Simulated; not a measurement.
Crystal: HgF.

```
CELL_PARAMETERS angstrom
-1.83000 1.83000 5.45000
1.83000 -1.83000 5.45000
1.83000 1.83000 -5.45000
ATOMIC_POSITIONS crystal
Hg 0.88900 0.88900 0.00000
Hg 0.11100 0.11100 0.00000
F 0.67700 0.67700 0.00000
F 0.32300 0.32300 0.00000
```

```yaml
Program: an electronic-structure code
Task: single point
Functional: PBE
Potentials_or_basis: built-in PAW
Cutoff: "420 eV (not typed: the program's choice for these potentials)"
k_mesh: 10 × 10 × 10
Occupations: fermi-dirac, width 0.05 eV
Spin: no spin polarisation
```

On this cell: pressure 4.0 GPa; largest force 2.554 eV/Å; band gap on the k mesh 1.36 eV, indirect (least direct gap 2.22 eV).

The same run follows on a disturbed copy (atoms moved at random, drawn with an rms of 0.05 Å):

```xyz
4
Lattice="-1.8300 1.8300 5.4500 1.8300 -1.8300 5.4500 1.8300 1.8300 -5.4500" Properties=species:S:1:pos:R:3 pbc="T T T"
Hg    0.0195    0.0284    9.7429
Hg   -0.0083   -0.0194    1.1241
F    -0.0189   -0.0016    7.4436
F     0.0143   -0.0234    3.5357
```

**Question.** What does the disturbed cell give?

**Answer.** The energy moves by +143.6 meV/atom; pressure 8.0 GPa; largest force 6.561 eV/Å; band gap on the k mesh 1.73 eV, indirect (least direct gap 2.40 eV).

Forces in eV/Å, atoms in the order of the input:
```
Hg   0.031  0.098 -6.353
Hg  -0.042 -0.126  6.560
F    0.065  0.014  0.548
F   -0.055  0.014 -0.755
```

Stress tensor (GPa, compression positive):
```
 0.97 -0.01 -0.51
-0.01  0.99 -0.67
-0.51 -0.67 22.03
```

Caveats: spin-orbit coupling is left out, which moves the levels of the heavy elements; forces of over 1 eV/Å show positions far from the minimum, so gaps and moduli don't describe the material at rest (some runs).

A k mesh can miss the band edges.

Cost: of two timed runs behind this (PBE single point; inputs of 4 atoms), the shorter needed 7.4 s of wall time and the longer 38 s, on 2 threads of Intel Xeon at 2.7 GHz. Launch command: `dft run input.yaml --threads 2 --pin off --max-ram 5120MiB --backend cpu --events-out ev --progress --plain --runs-dir out`. The hosts were shared, and the program was a development build.
